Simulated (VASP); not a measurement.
Runs of VASP 6.6.1 on AlAs. It takes space group P6_3/mmc (No. 194, hexagonal). The conventional cell has a = 3.785 Å, b = 3.785 Å, c = 5.996 Å, α = 90.00°, β = 90.00°, γ = 120.00°. As (site symmetry -6m2) has 6 Al at 2.65 Å as nearest neighbours. Around Al (site symmetry -3m) lie 6 As at 2.65 Å and 2 Al at 3.00 Å. Measurements of this composition are mostly on another form, of space group No. 216.

| task | potentials or basis | cell | k mesh | cutoff (eV) | smearing | mesh quality | gap on the mesh (eV) | pressure (GPa) |
| --- | --- | --- | --- | --- | --- | --- | --- | --- |
| single point | VASP PAW PBE potentials, release 64 (As, Al) | as given | 8 × 8 × 5 | 520 | fermi-dirac 0.05 eV | not flagged | none | (a) |
| single point | VASP PAW PBE potentials, release 64 (As_GW, Al_GW) | as given | 4 × 4 × 2 | 500 | gaussian 0.02 eV | coarse | none | 0.6 |
| single point | VASP PAW PBE potentials, release 64 (As_GW, Al_GW) | as given | 3 × 3 × 2 | 500 | gaussian 0.02 eV | coarse | none | 0.7 |
| single point | VASP PAW PBE potentials, release 64 (As, Al) | atoms moved at random, drawn with an rms of 0.05 Å | 8 × 8 × 5 | 520 | fermi-dirac 0.05 eV | not flagged | none | 0.3 |

Alike in all rows: level PBE; no spin polarisation.

**Question.** Fill in the values left out.

**Answer.** (a) 0.0.

Caveats: some runs use coarse meshes.

A k mesh can miss the band edges, and the runs leave out spin-orbit coupling on As.

A gap of «none» marks a metal or a gap under the smearing width.

Run times: 4 timed runs behind this (PBE single point; inputs of 4 atoms) took 5.7 s to 2.3 min of wall time each, on one MPI rank of various Intel Xeon processors. Launch command: `mpirun -np 1 vasp_std > vasp.out`. The hosts were shared with other jobs.
